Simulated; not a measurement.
The system is CuSiO3.

```
Cu Si O
1.0
     8.95814    0.00000    0.00000
     0.00000    2.86025    0.00000
     0.00000    0.00000    4.91824
Cu Si O
2 2 6
Direct
  0.00000 0.00000 0.50000
  0.50000 0.00000 0.50000
  0.25000 0.50000 0.12214
  0.75000 0.50000 0.87786
  0.75000 0.00000 0.05477
  0.25000 0.00000 0.94523
  0.09725 0.50000 0.30434
  0.90275 0.50000 0.69566
  0.40275 0.50000 0.30434
  0.59725 0.50000 0.69566
```

The cell is a database's computed one.

| Property | Result |
| --- | --- |
| Program | unnamed code |
| Task | relaxation of cell and atoms |
| Functional | LDA |
| Potentials or basis | built-in PAW |
| Cutoff | 420 eV (not typed: the program's choice for these potentials) |
| k mesh | 3 × 9 × 6 |
| Occupations | fermi-dirac, width 0.05 eV |
| Spin | no spin polarisation |
| Hubbard terms | Cu d U = 6 eV |

At the start: volume 12.60 Å³/atom.

**Question.** How do energy, volume and symmetry change on relaxing?

**Answer.** It ends after 16 steps and the volume is 11.03 Å³/atom (-12.5 %); space group Pmma (No. 51, to 0.05 Å).

Step by step:
| step | energy change (eV) | largest force (eV/Å) | volume (Å³) |
| --- | --- | --- | --- |
| 1 | 0.0000 | 0.6263 | 126.02 |
| 2 | -0.2035 | 0.2973 | 117.41 |
| 3 | -0.2685 | 0.0460 | 108.98 |
| 4 | -0.2596 | 0.1459 | 113.74 |
| 5 | -0.2649 | 0.0617 | 113.08 |
| 6 | -0.2666 | 0.0522 | 112.96 |
| 7 | -0.2692 | 0.0162 | 112.65 |
| 8 | -0.2703 | 0.0141 | 112.47 |
| 9 | -0.2705 | 0.0008 | 112.45 |
| 10 | -0.2303 | 0.0009 | 112.45 |
| 11 | -0.2490 | 0.0389 | 109.46 |
| 12 | -0.2453 | 0.0053 | 110.48 |
| 13 | -0.2447 | 0.0076 | 110.61 |
| 14 | -0.2347 | 0.0072 | 110.61 |
| 15 | -0.2365 | 0.0078 | 110.32 |
| 16 | -0.2349 | 0.0081 | 110.32 |

Final structure:
```yaml
crystal:
  lattice:
    - [8.40431, 0.00000, 0.00000]
    - [0.00000, 2.84139, 0.00000]
    - [0.00000, 0.00000, 4.61996]
  atoms:
    - { symbol: Cu, position: [0.00000, 0.00000, 0.50000] }
    - { symbol: Cu, position: [0.50000, 0.00000, 0.50000] }
    - { symbol: Si, position: [0.25000, 0.50000, 0.08589] }
    - { symbol: Si, position: [0.75000, 0.50000, 0.91411] }
    - { symbol: O, position: [0.75000, 0.00000, 0.09815] }
    - { symbol: O, position: [0.25000, 0.00000, 0.90185] }
    - { symbol: O, position: [0.09016, 0.50000, 0.28335] }
    - { symbol: O, position: [0.90984, 0.50000, 0.71665] }
    - { symbol: O, position: [0.40984, 0.50000, 0.28335] }
    - { symbol: O, position: [0.59016, 0.50000, 0.71665] }
```

Caveat: the plane-wave basis is chosen anew once the cell has moved, so the energies of steps on either side of that aren't comparable; the pressure holds a Pulay correction of +0.9 GPa for the finite cutoff; the run has no spin polarisation; U without spin polarisation on a metal has little footing; the PAW data sets come from PBE, with cores solved anew for the run's functional, which leaves a small shift of forces and pressure.

Run time: the LDA+U cell relaxation behind this (10 atoms in its input) took 1.7 min of wall time on 4 threads of Arm Neoverse V1, with a peak memory of 0.66 GiB. Command: `dft run input.yaml --threads 4 --pin off --max-ram 11264MiB --backend cpu --events-out ev --progress --plain --runs-dir out`. The host was shared, so the time is rough. The program was a development build.
